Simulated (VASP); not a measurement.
SbAs:

```
CELL_PARAMETERS angstrom
2.03271 1.17359 3.71659
-2.03271 1.17359 3.71659
0.00000 -2.34718 3.71659
ATOMIC_POSITIONS crystal
Sb 0.77090 0.77090 0.77090
As 0.22910 0.22910 0.22910
```

The cell is a database's computed one.

```yaml
Program: VASP 6.6.1
Task: single point
Functional: PBE
Potentials_or_basis: VASP PAW PBE potentials, release 64 (Sb, As)
Cutoff: 520 eV
k_mesh: 8 × 8 × 8
Occupations: fermi-dirac, width 0.05 eV
Spin: no spin polarisation
```

On this cell: pressure 1.2 GPa; largest force 0.206 eV/Å; band gap on the k mesh none (metal or under the smearing width).

The same run follows on a disturbed copy (atoms moved at random, drawn with an rms of 0.05 Å):

```
CELL_PARAMETERS angstrom
2.03271 1.17359 3.71659
-2.03271 1.17359 3.71659
0.00000 -2.34718 3.71659
ATOMIC_POSITIONS crystal
Sb 0.77321 0.74806 0.78539
As 0.22505 0.23383 0.22833
```

**Question.** What does the disturbed cell give?

**Answer.** The energy (extrapolated to zero smearing) moves by +6.6 meV/atom; pressure 1.0 GPa; largest force 0.384 eV/Å; band gap on the k mesh none (metal or under the smearing width).

Forces in eV/Å, atoms in the order of the input:
```
Sb  -0.284  0.225 -0.126
As   0.284 -0.225  0.126
```

Stress tensor (GPa, compression positive):
```
 1.81 -0.60  1.31
-0.60  0.94 -1.07
 1.31 -1.07  0.26
```

Run times: of two timed runs behind this (PBE single point; inputs of 2 atoms), the shorter took 31 s of wall time and the longer 2.8 min, on one MPI rank of Intel Xeon Platinum 8488C (Sapphire Rapids). Launch command: `mpirun -np 1 vasp_std > vasp.out`. The hosts were shared with other jobs, which can slow a run.
